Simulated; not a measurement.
## Al2Ru: a faulty run and its cure

Intended: Al2Ru, PBE, plane waves and PAW. The input:

```yaml
crystal:
  lattice:
    - [-0.8257392316, 0.8257392316, 2.2340824167]
    - [0.8257392316, -0.8257392316, 2.2340824167]
    - [0.8257392316, 0.8257392316, -2.2340824167]
  atoms:
    - { symbol: Al, position: [0.65920219, 0.65920219, 0.0] }
    - { symbol: Al, position: [0.34079781, 0.34079781, 0.0] }
    - { symbol: Ru, position: [0.0, 0.0, 0.0] }
basis:
  ecutwfc: 420
kpoints:
  mp_grid: { grid: [18, 18, 18] }
hamiltonian:
  xc: pbe
scf:
  occupations: { method: gaussian, width: 0.1 }
  max_iter: 78
output:
  forces: true
  stress: true
  eigenvalues: true
```

Command:

```bash
dft run input.yaml --threads 1 --pin off --max-ram 2560MiB --backend cpu --events-out ev --progress --plain --runs-dir out
```

From the log (HF is the Harris–Foulkes energy, dr2 the density residual in eV):

```text
basis.fft_grid_basis auto: the FFT boxes are laid along the combinations [[1, 0, 1], [0, 1, 1], [0, 0, 1]] of the cell's own vectors, 1.651, 1.651 and 2.521 Å long. The dense box has 15×15×18 points. Along the cell's own vectors, as sized, it would have 18×18×18, 1.44 times as many. Of the 16 symmetry operations that the crystal satisfies within crystal.symmetry.tolerance (time reversal apart …
Pseudopotential: Al, paw, valence charge 3, recommended cutoff 420 eV (normal)
Pseudopotential: Ru, paw, valence charge 16, recommended cutoff 420 eV (normal)
Crystal: 3 atoms, lattice volume = 6.093 Å³
Basis set: ecut = 420 eV, 111 PW (Γ), FFT grids on a1+a3, a2+a3, a3, exchange–correlation on 30×30×36 points (8 copies of the dense FFT grid, shifted against one another)
Bands: 15, of which v1, the nominal top of the filled ones, is band 11 counted from 1 (10 counted from 0)
Symmetry: 16 space group operations
Space group: I4/mmm (ITA 139), of the structure as read, at distance tolerance 1.8e-5 Å
k-points: 480 of 5832
Initial density: superposition of atomic densities, corrected by the library's trained network
SCF iter   1: HF=-6674.314554 eV  Δρ=1.14e0  dr2=6.97e1
SCF iter   2: HF=-6652.197596 eV  Δρ=4.64e-1  dr2=7.09e0
SCF iter   3: HF=-6648.667650 eV  Δρ=1.04e-1  dr2=1.96e-1
SCF iter   4: HF=-6648.629620 eV  Δρ=2.72e-2  dr2=2.21e-2
SCF iter   5: HF=-6648.627808 eV  Δρ=5.83e-3  dr2=1.22e-3
SCF iter   6: HF=-6648.627736 eV  Δρ=9.98e-4  dr2=5.11e-5
SCF iter   7: HF=-6648.627734 eV  Δρ=3.55e-4  dr2=7.23e-6
SCF iter   8: F=-6648.627732 eV  HF=-6648.627732 eV  Δρ=1.68e-5  dr2=8.39e-9
Error: refused after 8 iterations: one_centre_occupation = 4.62e0 (threshold 2.00e0); read on the Al atom at site 1 (counted from 0), in its partial waves of l = 2. The loop had accepted its state. The figure is how many electrons the atom's PAW partial-wave expansion lays in one spin orbital inside its sphere …
```

Question: Name the fault and the cure.

Answer: The fault is lattice vectors converted from bohr twice. Every length is 0.529 of its true value, so the cell is crushed to 15 % of its volume. The cure is the vectors in angstrom.

Mended input, as a difference (which also takes the iteration limit of the reference run):

```diff
 crystal:
   lattice:
-    - [-0.8257392316, 0.8257392316, 2.2340824167]
-    - [0.8257392316, -0.8257392316, 2.2340824167]
-    - [0.8257392316, 0.8257392316, -2.2340824167]
+    - [-1.56042162, 1.56042162, 4.22180559]
+    - [1.56042162, -1.56042162, 4.22180559]
+    - [1.56042162, 1.56042162, -4.22180559]
 scf:
-  max_iter: 78
```

The mended run converges, with no gap, a largest force of 0.052 eV/Å.

Time of the mended run: 20 s on 1 thread of Intel(R) Xeon(R) Processor @ 2.70GHz, with other jobs on the host, peak memory 0.55 GiB.